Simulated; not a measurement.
Theory: DFT PBE, scalar-relativistic, plane waves, PAW. All cells share a 420 eV cutoff and Γ-centred k meshes spaced at most about 0.3 Å⁻¹ (about 0.25 or finer for metals, 2π included). No spin polarisation in the final relaxations.

All energies are static (0 K, no zero-point motion).

Two relaxed structures of B₃Ru₂:

1.

```
B Ru
1.0
     2.91887    0.00000    0.00000
    -1.45944    2.52782    0.00000
     0.00000    0.00000   12.81551
B Ru
6 4
Direct
  0.33333 0.66667 0.96946
  0.66667 0.33333 0.46946
  0.33333 0.66667 0.53054
  0.66667 0.33333 0.03054
  0.33333 0.66667 0.75000
  0.66667 0.33333 0.25000
  0.33333 0.66667 0.13992
  0.66667 0.33333 0.63992
  0.33333 0.66667 0.36008
  0.66667 0.33333 0.86008
```

2.

```
B Ru
1.0
    -2.06638    2.06638    2.79640
     2.06638   -2.06638    2.79640
     2.06638    2.06638   -2.79640
B Ru
3 2
Direct
  0.19284 0.19284 0.00000
  0.80716 0.80716 0.00000
  0.50000 0.50000 0.00000
  0.50000 0.00000 0.50000
  0.00000 0.50000 0.50000
```

Problem. Which form is favoured at zero pressure, and by what margin per atom?

Solution. Cell 1 is lower, by 0.67 eV/atom. Cell 1 has space group P6_3/mmc (No. 194), 9.5 Å³/atom and no gap on its mesh; cell 2 has space group I4/mmm (No. 139), 9.6 Å³/atom and no gap. Counting B atoms around Ru (those within 1.25 times the shortest such distance or 1.15 times the sum of covalent radii; a plus sign parts nearer from farther groups), cell 1 has Ru 7 and cell 2 has Ru 2+4. Cell 1 holds B–B nets (shortest 1.86 Å); cell 2 holds B–B units of three or more atoms (shortest 1.72 Å). In cell 1, B on a site of symmetry 3m has 3 B at 1.86 Å and 4 Ru at 2.18–2.19 Å; B on a site of symmetry -6m2 has 6 Ru at 2.20 Å; around Ru lie 7 B at 2.18–2.20 Å. In cell 2, around B on a site of symmetry 4mm lie 1 B at 1.72 Å, 1 B at 2.16 Å and 4 Ru at 2.33 Å; B on a site of symmetry 4/mmm has 2 B at 1.72 Å and 4 Ru at 2.07 Å; Ru is surrounded by 2 B at 2.07 Å and 4 B at 2.33 Å. Origin: cell 1 is a cell as deposited in COD, relaxed; cell 2 was invented.

Cells relaxed within their symmetry can be saddle points.

Timing: of two of the runs behind this (PBE cell relaxation; inputs of 5 to 10 atoms), the shorter needed 31 s of wall time and the longer 35 s, on one thread of Intel Xeon 6975P-C (Granite Rapids). Launch command: `dft run input.yaml --threads 1 --pin off --max-ram 2560MiB --backend cpu --events-out ev --progress --plain --runs-dir out`. The hosts were shared, so the times are rough. The program was a development build.
